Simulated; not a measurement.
## Ta2O5 (Cmmm): gap against strain (isotropic on every length)

Ta2O5 (Cmmm) from a database of computed structures, relaxed with r2SCAN, then strained (isotropic on every length; changes of length per length, axes as in the cell below) with the atoms relaxed again within the symmetry that is left. It is orthorhombic, Cmmm (No. 65); a = 3.838 Å, b = 13.034 Å, c = 3.858 Å in the conventional setting, 13.78 Å³ an atom. Ta is surrounded by 6 O at 1.90–2.21 Å; O is surrounded by 2 Ta at 1.93 Å; O is surrounded by 3 Ta at 1.99–2.21 Å; O is surrounded by 2 Ta at 1.90 Å. Calculated for a static, non-magnetic cell.

```
CELL_PARAMETERS angstrom
3.83784 0.00000 -0.02990
0.00000 3.85785 0.00000
-1.86810 0.00000 6.53166
ATOMIC_POSITIONS crystal
Ta 0.64572 0.00000 0.79143
Ta 0.35428 0.00000 0.20857
O 0.64949 0.50000 0.79895
O 0.35051 0.50000 0.20105
O 0.18511 0.00000 0.87021
O 0.81489 0.00000 0.12979
O 0.50000 0.00000 0.50000
```

Gaps are the least over each mesh (PBE 8×6×8, r2SCAN 8×6×8, HSE06 4×4×4 when unstrained) and the special points, which keep their unstrained names; stress is the change from the unstrained cell, compression positive.

```
strain (%)  gap, PBE (eV)  gap, r2SCAN (eV)  gap, HSE06 (eV)             edges, HSE06  mean stress, r2SCAN (GPa)  energy rise, r2SCAN (meV/atom)
      -3.0          2.415             2.860            3.846      (1/2, 1/2, 1/2) → Y                     +25.74                            90.6
      -1.0          2.329             2.758            3.730      (1/2, 1/2, 1/2) → Y                      +7.63                             9.5
       0.0          2.266             2.685            3.651  (-1/2, -1/2, 0.495) → Y                       0.00                             0.0
      +1.0          2.198             2.607            3.567      (1/2, 1/2, 1/2) → Y                      -6.69                             8.9
      +2.0          2.129             2.527            3.481      (1/2, 1/2, 1/2) → Y                     -12.51                            34.6
      +3.0          2.058             2.446            3.393      (1/2, 1/2, 1/2) → Y                     -17.53                            75.5
```

Problem. Estimate the row for a strain of -2.0 %.

Solution.
```
strain (%)  gap, PBE (eV)  gap, r2SCAN (eV)  gap, HSE06 (eV)         edges, HSE06  mean stress, r2SCAN (GPa)  energy rise, r2SCAN (meV/atom)
      -2.0          2.382             2.820            3.798  (1/2, 1/2, 1/2) → Y                     +16.24                            39.2
```

Between zero and the nearest strains the slope of the HSE06 gap against strain is -0.079 eV per percent for negative and -0.084 for positive strain.

Spin-orbit coupling is left out, which matters wherever the heavy atoms make up the band edges.

The meshes of the hybrids are coarse, so their gaps aren't converged to the digits shown.

Wall time of the runs with 7 atoms in the input: PBE single point (7 runs), 9.1 to 14 s each on 2 threads; r2SCAN single point (7 runs), 22 to 31 s each on 2 threads; HSE06 single point (7 runs), 32 s to 2.5 min each on one NVIDIA H100 GPU, with 2 threads. They ran on 2 threads of AMD EPYC 7R13 (Zen 3), plus one NVIDIA H100 GPU for 7 of the runs. The times give a sense of scale, and aren't a controlled comparison. The hosts were shared, and the program was a development build.
